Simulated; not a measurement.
## WO$_{2}$: pressure against volume

WO$_{2}$, P4_2/mnm, a = 4.997 Å, c = 2.700 Å. The structure is a COD entry; whether it is the stable form wasn't checked. The program: PBE, PAW, 420 eV, Γ-centred 8×8×14 mesh on 6 atoms, Gaussian smearing 0.10 eV; no spin polarisation. Shape and atoms are relaxed at each volume; pressure is positive in compression.

| V (Å³/atom) | P (GPa) |
| --- | --- |
| 9.887 | ? |
| 10.224 | 33.65 |
| 10.561 | 20.53 |
| 10.898 | 9.41 |
| 11.235 | 0.00 |
| 11.572 | -7.97 |
| 11.909 | -14.70 |
| 12.359 | -22.04 |

**Question.** Take V0 = 11.235 Å³/atom, fit the third-order Birch–Murnaghan form to the other rows, and predict the missing pressure.

**Answer.** With the Eulerian strain f = ½[(V0/V)^(2/3) − 1] and y = P/[3f(1 + 2f)^(5/2)], the form is the line y = B0 + 1.5 B0 (B0′ − 4) f. Rows (f, y): 0.03244, 295.5; 0.02105, 293.3; 0.01026, 290.6; -0.00976, 286.0; -0.01905, 283.4; -0.03079, 279.7. Means f = 0.0006917, y = 288.08; Σ(Δf)² = 0.003004, ΣΔfΔy = 0.7439; the slope is their ratio. y = 287.9 + 247.6 f GPa, so B0 = 287.9 GPa and B0′ = 4 + 2 × (247.6)/(3 × 287.9) = 4.57. At V = 9.887, f = 0.04447, y = 298.91 and P = 49.34 GPa. The run gave 49.15 GPa, so the fit is 0.19 GPa too high, a small miss on the scale of the series.

Spin–orbit coupling is left out, which can shift energies with elements as heavy as these.

Wall time of the runs with 6 atoms in the input, where recorded: PBE fixed-volume relaxation (7 runs), 50 to 58 s each on one thread (processor not recorded); PBE cell relaxation, 89 s on one thread of Arm Neoverse V1. The times give a sense of scale, and aren't a controlled comparison. Some hosts were shared with other jobs. The program was a development build.
